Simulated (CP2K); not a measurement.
**GdSe under changes of volume**

One of the cells (24.025 Å³/atom); the others are scaled copies at fixed shape and fractional positions:

```xyz
2
Lattice="4.0807 0.0000 0.0000 2.0404 3.5340 0.0000 2.0404 1.1780 3.3319" Properties=species:S:1:pos:R:3 pbc="T T T"
Gd    0.0000    0.0000    0.0000
Se    4.0807    2.3560    1.6659
```

```yaml
Program: CP2K 2026.2
Functional: PBE
Potentials_or_basis: GTH_POTENTIALS Gd GTH-PBE-q18; POTENTIAL_UZH Se GTH-PBE-q6; DZVP-MOLOPT-SR-GTH, DZVP-MOLOPT-PBE-GTH basis
Density_cutoff: 6123 eV
k_mesh: 8 × 8 × 8
Occupations: fermi-dirac, width 0.05 eV
Spin: collinear spin, ferromagnetic start
Starting_moments: "[7.0, 0.0] μB"
```

```tsv
volume (Å³/atom)	energy over the lowest point (meV/atom)	pressure (GPa)	moment (μB per cell)
22.583	?	?	?
23.064	48.94	8.2	7.25
23.544	27.82	6.0	7.25
24.025	13.02	4.0	7.26
24.505	3.94	2.2	7.26
24.986	0.00	0.5	7.27
25.466	0.69	-0.9	7.28
```

Q: What does the run at 22.583 Å³/atom give?

A: Energy over the lowest point 77.08 meV/atom; pressure 10.6 GPa; moment 7.24 μB per cell.

Worked out: A Birch-Murnaghan fit of order 3 (a polynomial in V^(-2/3)) to the other rows has its minimum at 25.15 Å³/atom with B0 = V·E''(V) = 78 GPa and B' = 4.4. It gives 77.17 meV/atom at 22.583 Å³/atom, against the run's 77.08, and -dE/dV = 10.7 GPa, against 10.6. A straight line through the other rows of the moment, of slope 0.0125 μB per Å³/atom, extrapolates to 7.24 μB, against the run's 7.24.

Energies are extrapolated to zero smearing.

Caveats: the basis of atomic orbitals isn't converged, which shifts pressures, moduli and gaps; a cell with one magnetic atom can't hold antiferromagnetic order, which such compounds often take; without U or exact exchange the f levels are misplaced, which can shift volumes.

Time and hardware: 7 timed runs behind this (PBE single point; inputs of 2 atoms) needed 3.1 to 4.3 min of wall time each (median 3.2 min), on 4 threads of Intel Xeon Platinum 8488C (Sapphire Rapids). Launch command: `OMP_NUM_THREADS=4 cp2k.psmp -i gdse_eos.inp -o gdse_eos.out`. The hosts were shared with other jobs, which can slow a run.
